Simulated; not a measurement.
A (010) slab of MoP$_{4}$ (C2/c (No. 15)), 12 planes, outer planes P (top) and P (bottom), with 20 atoms (Mo4P16) in a surface cell of A = 29.285 Å², as cut from the bulk:

```
CELL_PARAMETERS angstrom
5.34181 0.00000 0.00000
2.07032 5.48217 0.00000
0.00000 0.00000 24.78314
ATOMIC_POSITIONS crystal
P 0.72270 0.18941 0.30263
P 0.27730 0.31059 0.30263
P 0.77730 0.81059 0.32801
P 0.22270 0.68941 0.32801
P 0.77864 0.31727 0.38571
P 0.22136 0.18273 0.38571
Mo 0.50000 0.75000 0.40177
Mo 0.50000 0.25000 0.45509
P 0.22136 0.68273 0.47115
P 0.77864 0.81727 0.47115
P 0.22270 0.18941 0.52885
P 0.77730 0.31059 0.52885
P 0.27730 0.81059 0.55423
P 0.72270 0.68941 0.55423
P 0.27864 0.31727 0.61193
P 0.72136 0.18273 0.61193
Mo 0.00000 0.75000 0.62799
Mo 0.00000 0.25000 0.68131
P 0.72136 0.68273 0.69737
P 0.27864 0.81727 0.69737
```

These are results of DFT PBE, scalar-relativistic, plane waves, PAW, not measurements. Plane waves to 420 eV, a k mesh through Γ of 7×7×1 on the computed 20-atom cell and Gaussian smearing (0.10 eV); no spin polarisation. The cell repeats along c with a dipole correction in the vacuum.

Against the same 20 atoms in the bulk, the slab as cut lies 5.089 eV higher and the relaxed slab 4.436 eV higher.

(1) Work out the surface energy before and after relaxation.

(2) What is the ideal work of this cut, per area?

Results:

(1) The slab has two faces, so γ = (E_slab − N·E_bulk)/(2A), the mean of both. As cut: 5.089/(2 × 29.285) = 0.0869 eV/Å², and 1 eV/Å² = 16.02 J/m², so γ = 1.39 J/m². Relaxed: 4.436/(2 × 29.285) = 0.0757 eV/Å² = 1.21 J/m². Relaxation recovers 13 % of the cost of cutting.

(2) Griffith's ideal work is 2γ: 2.78 J/m² if the new faces stay rigid, 2.43 J/m² if they relax. Other cuts parallel to this plane can cost less. One thickness was run, 12 planes, so γ can still shift with it.

Wall time of the runs, where recorded: PBE single point (2 runs, 10 to 20 atoms), 24 to 30 s each; PBE cell relaxation (10 atoms), 2.2 min; PBE relaxation (20 atoms), 3.1 min. They ran on 2 threads of AMD EPYC 9R45 (Zen 5) or Arm Neoverse V2. Launch command: `dft run input.yaml --threads 2 --pin off --max-ram 5120MiB --backend cpu --events-out ev --progress --plain --runs-dir out`. Each time covers all that its run computed. The hosts were shared, so the times are rough. The program was a development build.
